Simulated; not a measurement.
# YOF: properties at the relaxed cell

The task here is to estimate one member of a computed series from the others.

Computed with an electronic-structure code (DFT PBE, scalar-relativistic, plane waves, PAW, unless a step's input says otherwise).

1 further run of the same task is left out (set aside as unsound or not needed).

### The starting structure

Symmetry: P4/nmm, No. 129, tetragonal system. Conventional cell: a = 3.860 Å, b = 3.860 Å, c = 5.500 Å, α = 90.00°, β = 90.00°, γ = 90.00°. Around Y (site symmetry 4mm) lie 4 O at 2.25 Å and 4 F at 2.51 Å. Around O (site symmetry -4m2) lie 4 Y at 2.25 Å. F (site symmetry -4m2) is surrounded by 4 Y at 2.51 Å.

As a file:

```xyz
6
Lattice="3.8598 0.0000 0.0000 0.0000 3.8598 0.0000 0.0000 0.0000 5.4997" Properties=species:S:1:pos:R:3 pbc="T T T"
Y     1.9299    0.0000    3.9024
Y     0.0000    1.9299    1.5974
O     0.0000    0.0000    2.7499
O     1.9299    1.9299    2.7499
F     1.9299    1.9299    0.0000
F     0.0000    0.0000    0.0000
```

It goes back to an entry of the Materials Project, which need not be the stable form.

It is the result of an earlier relaxation at this level (volume 13.66 Å³/atom; gap on the mesh: 5.08 eV).

Set-up of the first run:

File input.yaml:

```yaml
crystal:
  lattice:
    - [3.8597823677, 0.0, 0.0]
    - [0.0, 3.8597823677, 0.0]
    - [0.0, 0.0, 5.4997241051]
  atoms:
    - { symbol: "Y", position: [0.5, 0.0, 0.7095573138] }
    - { symbol: "Y", position: [0.0, 0.5, 0.2904426862] }
    - { symbol: O, position: [0.0, 0.0, 0.5] }
    - { symbol: O, position: [0.5, 0.5, 0.5] }
    - { symbol: F, position: [0.5, 0.5, 0.0] }
    - { symbol: F, position: [0.0, 0.0, 0.0] }
basis:
  ecutwfc: 420
kpoints:
  mp_grid: { grid: [6, 6, 4] }
hamiltonian:
  xc: pbesol
scf:
  occupations: { method: gaussian, width: 0.02 }
output:
  forces: true
  stress: true
  eigenvalues: true
relax:
  adjacent_minimum: "off"
  f_tol: 0.005
  max_steps: 50
  cell: { stress_tol: 0.05 }
```

Launch:

```
$ dft run input.yaml --threads 2 --pin off --max-ram 5120MiB --backend cpu --events-out ev --progress --plain --runs-dir out
```

Steps of the session up to this table: The cell under PBEsol; Relaxing with PBE+D3(BJ); Relaxing with LDA.

One table of the session follows, with a row left open; its other results are not shown here.

It belongs to the step «Relaxed cells side by side». 

| functional | a (Å) | b (Å) | c (Å) | volume (Å³/atom) | gap on the mesh (eV) |
| --- | --- | --- | --- | --- | --- |
| PBE | 3.860 | 3.860 | 5.500 | 13.66 | 5.08 |
| PBEsol | ? | ? | ? | ? | ? |
| PBE+D3(BJ) | 3.838 | 3.838 | 5.462 | 13.41 | 5.14 |
| LDA | 3.771 | 3.771 | 5.355 | 12.69 | 5.07 |

**Question.** Estimate the row for PBEsol.

**Answer.** a (Å): 3.811; b (Å): 3.811; c (Å): 5.422; volume (Å³/atom): 13.12; gap on the mesh (eV): 5.06. In the column «a (Å)» it lies between LDA (3.771) and PBE+D3(BJ) (3.838).

Wall times with 6 atoms in the input, where recorded: PBE cell relaxation, 21 s; PBEsol cell relaxation, 22 s; PBE+D3(BJ) cell relaxation, 26 s; LDA cell relaxation, 27 s. They ran on 2 threads of Intel Xeon Platinum 8259CL (Skylake/Cascade Lake). The times give a sense of scale, and aren't a controlled comparison. The hosts were shared with other jobs. The program was a development build.
